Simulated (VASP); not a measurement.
Here is a VASP 6.6.1 calculation.

INCAR

```
SYSTEM = SrN2
ALGO = Fast ; EDIFF = 1E-6
ENCUT = 450 ; GGA = PE
ISIF = 2 ; ISMEAR = 0
LASPH = .TRUE. ; LCHARG = .FALSE.
LREAL = .FALSE. ; LWAVE = .FALSE.
NBANDS = 17 ; NELM = 100
PREC = Accurate ; SIGMA = 0.02
```

KPOINTS

```
k-points
0
G
  5 5 5
  0 0 0
```

The input POSCAR:

```
SrN2
1.0
   -1.9055202593      1.9055202593      3.1450337593
    1.9055202593     -1.9055202593      3.1450337593
    1.9055202593      1.9055202593     -3.1450337593
Sr N
1 2
Direct
    0.0000000000      0.0000000000      0.0000000000
    0.4007078600      0.4007078600      0.0000000000
    0.5992921400      0.5992921400      0.0000000000
```

Potentials or basis: VASP PAW PBE potentials, release 64 (Sr_sv_GW, N_GW).

Run with:

```bash
$ cat potpaw_PBE.64/Sr_sv_GW/POTCAR potpaw_PBE.64/N_GW/POTCAR > POTCAR
$ mpirun -np 1 vasp_std > vasp.out
```

**Question.** What does it give for the band gap on the k mesh?

**Answer.** None (metal or under the smearing width).

**Question.** Estimate the largest force.

**Answer.** 0.285 eV/Å.

Forces in eV/Å, atoms in the order of the input:
```
Sr   0.000  0.000  0.000
N    0.000  0.000 -0.285
N    0.000  0.000  0.285
```

Caveat: the k mesh is coarse (spacing up to 0.47 Å⁻¹), so the values aren't converged; the standard files for N, O and F lose accuracy on very short bonds.

The PBE single point behind this (3 atoms in its input) took 20 s of wall time on one MPI rank of Intel Xeon Platinum 8488C (Sapphire Rapids). The host was shared with other jobs.
